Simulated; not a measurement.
## How far is this YSi2 from the hull?

Theory: DFT PBE, scalar-relativistic, plane waves, PAW. All cells share a 420 eV cutoff and Γ-centred k meshes spaced at most about 0.3 Å⁻¹ (about 0.25 or finer for metals, 2π included). No spin polarisation.

Formation energies are uncorrected and refer to the elements' standard structures at the same level.

Temperature and zero-point effects are left out.

The competitors are the elements and 5 reference phases of this chemical system (from databases or known types: Y3Si, Y5Si3, YSi, YSi2, YSi3), relaxed at the same level; other known phases may be missing.

The candidate was reached from: YSi2 type (P6/mmm) distorted into a subgroup, changed on relaxing.

```yaml
crystal:
  lattice:
    - [4.09871, 0.00000, 0.00000]
    - [-2.04935, 3.54958, 0.00000]
    - [0.00000, 0.00000, 3.96378]
  atoms:
    - { symbol: Y, position: [0.00000, 0.00000, 0.00000] }
    - { symbol: Si, position: [0.33333, 0.66667, 0.50000] }
    - { symbol: Si, position: [0.66667, 0.33333, 0.50000] }
```

Question: Is it stable, and against what?

Answer: Not stable. Its formation energy is -0.537 eV/atom. The lowest competing mixture at this composition is this:

```json
{"phase": "Si", "space group": "-", "source": "element", "share of atoms": "0.3333", "ΔE_f (eV/atom)": "-0.0007"}
{"phase": "YSi", "space group": "Cmcm (No. 63)", "source": "Materials Project", "share of atoms": "0.6667", "ΔE_f (eV/atom)": "-0.861"}
```

The lowest database cell of Si (-0.0007) lies slightly below the reference, hence the non-zero entry.

The mixture lies at -0.574 eV/atom, and the candidate lies 37 meV/atom above it. The same end was reached from a cell as deposited in COD. That margin is within the range where metastable phases are often made. Checks: no imaginary mode on a 2×2×2 q mesh. It has the AlB2 type. It holds Si–Si nets (shortest 2.37 Å).
